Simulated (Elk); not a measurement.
**Momentum density of ZnNi (C2/m)**

```
CELL_PARAMETERS angstrom
2.14143 -1.45376 0.00000
2.14143 1.45376 0.00000
-0.84332 0.00000 3.94525
ATOMIC_POSITIONS crystal
Zn 0.50000 0.50000 0.50000
Ni 0.00000 0.00000 0.00000
```

Conventional cell: a = 4.283 Å, b = 2.908 Å, c = 4.034 Å, α = 90.00°, β = 102.07°, γ = 90.00°. Around Zn (atom 1) lie 6 Ni at 2.49 to 2.62 Å and 4 Zn at 2.59 Å. Ni (atom 2) is surrounded by 6 Zn at 2.49 to 2.62 Å and 4 Ni at 2.59 Å.

Unless marked otherwise, the numbers come from LDA, all-electron APW+lo in Elk 11.2.3 with local patches, scalar-relativistic. k mesh 12×12×8, Fermi-Dirac smearing of 0.054 eV, RKmax 7.5. Cell and positions are as listed in the database, not relaxed. The structure is one entry of a database and needn't be the stable phase.

The momentum density of the 34 electrons in bands (cores left out) is summed up to 8 bohr⁻¹ and integrated over planes: J(p) = ∬ ρ(p) d²p⊥, in electrons a cell per bohr⁻¹, impulse approximation, no correlation correction.

Question: What are the directional profiles (Cartesian directions)?

Answer: 

```csv
p (bohr⁻¹),J[x],J[y],J[z]
0.00,8.219,8.299,8.219
0.25,8.051,8.014,8.044
0.50,7.401,7.365,7.380
0.75,6.248,6.264,6.256
1.00,5.504,5.557,5.520
1.25,4.981,5.011,4.962
1.50,4.384,4.359,4.403
1.75,3.864,3.797,3.873
2.00,3.370,3.305,3.354
2.25,2.818,2.918,2.845
2.50,2.389,2.425,2.390
2.75,2.023,1.976,2.002
3.00,1.634,1.599,1.648
3.25,1.340,1.352,1.350
3.50,1.118,1.131,1.103
3.75,0.889,0.898,0.899
4.00,0.720,0.719,0.726
```

Question: How many electrons have |p| along the first direction under 4 bohr⁻¹?

Answer: Twice the area under J[x] is 30.24 (the cutoff trims the planes, and the coarse grid in p adds an error of a per cent or so) of 34; the rest lies at higher momentum, in the tails that orthogonality to the cores and any tightly bound shells give, or beyond the cutoff.

Caveats: no spin polarisation, a magnetic state may lie lower; this read-out of Elk was held against a second program or published values on a few crystals only; momentum cutoff trims the tails of tight shells; anisotropy of a metal carries mesh noise.

Time and hardware: the Elk run behind this (2 atoms in its input, one SCF iteration) needed 5.7 min (wall time) on one thread of Arm Neoverse N1. Command: `OMP_NUM_THREADS=1 elk`. The host was shared with other jobs, which can slow a run.
